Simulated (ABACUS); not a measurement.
Runs of ABACUS 3.10.1 on NaTiO2. Symmetry: R-3m, No. 166, trigonal system. Conventional cell: a = 3.013 Å, b = 3.013 Å, c = 16.197 Å, α = 90.00°, β = 90.00°, γ = 120.00°. Around Ti (site symmetry -3m) lie 6 O at 2.07 Å. Around Na (site symmetry -3m) lie 6 O at 2.35 Å. O (site symmetry 3m) has 3 Ti at 2.07 Å and 3 Na at 2.35 Å as nearest neighbours. The cell comes from a database or a generator and needn't be the stable form of this composition.

```csv
level,U,SCF threshold on the density,max SCF steps,mixing share,symmetry key,threshold to restart the mixing,gap on the mesh (eV),pressure (GPa),largest force (eV/Å)
r2SCAN+U,Ti d U = 2 eV,1e-06,120,0.2,-1,0.0005,none,(a),0.07
r2SCAN+U,Ti d U = 6 eV,1e-06,120,0.2,-1,0.0005,none,6.1,(b)
r2SCAN+U,Ti d U = 8 eV,1e-06,120,0.2,-1,0.0005,none,8.7,0.44
r2SCAN,-,1e-07,100,0.7,1,-,none,-0.9,0.07
r2SCAN+U,Ti d U = 4 eV,1e-06,120,0.2,-1,0.0005,none,3.6,(c)
```

Alike in all rows: task single point; potentials or basis SG15 ONCV 1.2 PBE, DZP LCAO (the cutoffs set its grid); no spin polarisation; cell as given; k mesh 5 × 5 × 5; cutoff (eV) 1361; smearing fermi-dirac 0.05 eV; the mesh is coarse, so values aren't converged.

Q: Fill in the values left out.

A: (a) 1.3; (b) 0.32; (c) 0.20.

Caveats: all runs use coarse meshes; the atomic orbitals were generated for these runs and aren't a published set; the potentials were made for another functional, which shifts forces and pressure; the basis of atomic orbitals isn't converged, which shifts pressures, moduli and gaps; an odd number of electrons without spin polarisation forces a metal; a magnetic or distorted state may lie lower; U without spin polarisation on a metal has little footing (some runs); semilocal functionals often make such compounds metallic where correlation or magnetic order opens a gap, which also shifts bond lengths (some runs).

A gap of «none» marks a metal or a gap under the smearing width.

Wall-clock times with 4 atoms in the input: r2SCAN single point, 1.7 min; r2SCAN+U single point (4 runs), 2.3 to 2.8 min each. They ran on 4 MPI ranks of Intel Xeon 6975P-C (Granite Rapids). This isn't a like-for-like benchmark. The hosts were shared with other jobs.
